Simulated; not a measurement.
**Pt: a trigonal deformation path**

One table from this session's results is given with a row withheld; the runs are named, their logs left out.

The COD entry's cell or inner coordinates are ideal or old and differ from later refinements, so a difference from it is no clean test against experiment.

Program: an electronic-structure code. Level of theory: DFT PBE, scalar-relativistic, plane waves, PAW. These are calculated values, not measurements.

### The structure to begin with

The structure is cubic, space group Fm-3m (No. 225). Conventional cell: a = 3.916 Å, b = 3.916 Å, c = 3.916 Å, α = 90.00°, β = 90.00°, γ = 90.00°. Around Pt (site symmetry m-3m) lie 12 Pt at 2.77 Å.

Structure file:

```cif
data_structure
_symmetry_space_group_name_H-M 'P 1'
_symmetry_Int_Tables_number 1
_cell_length_a 2.7689
_cell_length_b 2.7689
_cell_length_c 2.7689
_cell_angle_alpha 60.000
_cell_angle_beta 60.000
_cell_angle_gamma 60.000
_cell_volume 15.01
loop_
_atom_site_label
_atom_site_type_symbol
_atom_site_fract_x
_atom_site_fract_y
_atom_site_fract_z
_atom_site_occupancy
Pt1 Pt 0.00000 0.00000 0.00000 1
```

The cell is taken as given, not relaxed at this level.

### Zero of energy

The reference gives a free energy of -12523.0038 eV, pressure 11.56 GPa, largest force 0.000 eV/Å and gap on the mesh none (metal). It was computed beforehand with the settings of the runs below.

Set-up of the first run:

At fixed volume and fractional coordinates, lengths along (0.577, 0.577, 0.577) are scaled against those across it; ρ is that ratio over its starting value.

Contents of input.yaml:

```yaml
crystal:
  lattice:
    - [-0.8222664745, 1.6445329491, 1.6445329491]
    - [1.6445329491, -0.8222664745, 1.6445329491]
    - [1.6445329491, 1.6445329491, -0.8222664745]
  atoms:
    - { symbol: Pt, position: [0.0, 0.0, 0.0] }
basis:
  ecutwfc: 420
kpoints:
  mp_grid: { grid: [24, 24, 24] }
hamiltonian:
  xc: pbe
scf:
  occupations: { method: gaussian, width: 0.15 }
output:
  forces: true
  stress: true
  eigenvalues: true
```

On the command line:

```sh
$ dft run input.yaml --threads 1 --pin off --max-ram 2560MiB --backend cpu --events-out ev --progress --plain --runs-dir out
```

Steps of the session up to this table: At ρ = 0.500; At ρ = 2.000; ρ = 0.710; At ρ = 1.410; ρ = 0.600; Point ρ = 0.850; ρ = 1.200; At ρ = 1.700; Point ρ = 0.930; At ρ = 1.080.

One table of the session follows, with a row left open; its other results are not shown here.

| ρ | ΔE (meV/atom) | pressure (GPa) |
| --- | --- | --- |
| 0.500 | 882.5 | 56.6 |
| 0.600 | 842.4 | 52.3 |
| 0.710 | 589.1 | 38.6 |
| 0.850 | 151.2 | 19.0 |
| 0.930 | 29.4 | 13.1 |
| 1.000 | 0.0 | 11.6 |
| 1.080 | 34.3 | 13.5 |
| 1.200 | 217.2 | 23.4 |
| 1.410 | 936.4 | 58.6 |
| 1.700 | ? | ? |
| 2.000 | 5167.5 | 231.5 |

Estimate the missing values for ρ = 1.700.

Worked estimate for «ΔE (meV/atom)». A straight line through the neighbours (1.410, 936.4) and (2.000, 5167.5) gives 936.4 + (5167.5 − 936.4) × (1.700 − 1.410) / (2.000 − 1.410) = 3016.1; a parabola fitted to 3 rows on both sides gives 2608.7.

As computed: ΔE (meV/atom): 2571.0; pressure (GPa): 131.8. In «ΔE (meV/atom)» the line misses by +445.1 and the parabola by +37.7.

Run times: 9 of the runs behind this (PBE single point) took 5.9 to 47 s of wall time each (median 32 s), on one thread of Arm Neoverse V1 or Intel Xeon at 2.5 GHz (Skylake/Cascade Lake). The hosts were shared, and the program was a development build.
